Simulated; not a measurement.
## CaNi2 under changes of volume

One of the cells (15.073 Å³/atom); the others are scaled copies at fixed shape and fractional positions:

```
Ni Ca
1.0
     0.00000    3.56266    3.56266
     3.56266    0.00000    3.56266
     3.56266    3.56266    0.00000
Ni Ca
4 2
Direct
  0.12500 0.12500 0.62500
  0.12500 0.62500 0.12500
  0.62500 0.12500 0.12500
  0.12500 0.12500 0.12500
  0.75000 0.75000 0.75000
  0.50000 0.50000 0.50000
```

The cell is a database's computed one.

| Item | Value |
| --- | --- |
| Program | unnamed code |
| Functional | SVWN5 |
| Potentials or basis | built-in PAW |
| Cutoff | 420 eV (not typed: the program's choice for these potentials) |
| k mesh | 7 × 7 × 7 |
| Occupations | fermi-dirac, width 0.05 eV |
| Spin | collinear spin, ferromagnetic start |
| Starting moments | [1.0, 1.0, 1.0, 1.0, 0.0, 0.0] μB |

| volume (Å³/atom) | energy over the lowest point (meV/atom) | pressure (GPa) |
| --- | --- | --- |
| 14.169 | 0.00 | -1.0 |
| 14.470 | 4.24 | -3.3 |
| 14.772 | ? | ? |
| 15.073 | 24.46 | -7.2 |
| 15.375 | 39.58 | -8.8 |
| 15.676 | 57.57 | -10.2 |
| 15.978 | 78.10 | -11.5 |

**Question.** What does the run at 14.772 Å³/atom give?

**Answer.** Energy over the lowest point 12.54 meV/atom; pressure -5.4 GPa.

Worked out: A Birch-Murnaghan fit of order 3 (a polynomial in V^(-2/3)) to the other rows has its minimum at 14.04 Å³/atom, just outside them, with B0 = V·E''(V) = 119 GPa and B' = 4.5. It gives 12.56 meV/atom at 14.772 Å³/atom, against the run's 12.54, and -dE/dV = -5.4 GPa, against -5.4.

Energies are extrapolated to zero smearing.

Caveats: the PAW data sets come from PBE, with cores solved anew for the run's functional, which leaves a small shift of forces and pressure; the starting moments weren't kept.

Run times: 7 timed runs behind this (SVWN5 single point; inputs of 6 atoms) took 8.4 to 9.5 s of wall time each (median 8.8 s), on 2 threads of AMD EPYC 7R43 (Zen 3). Launch command: `dft run input.yaml --threads 2 --pin off --max-ram 5120MiB --backend cpu --events-out ev --progress --plain --runs-dir out`. The hosts were shared with other jobs. The program was a development build.
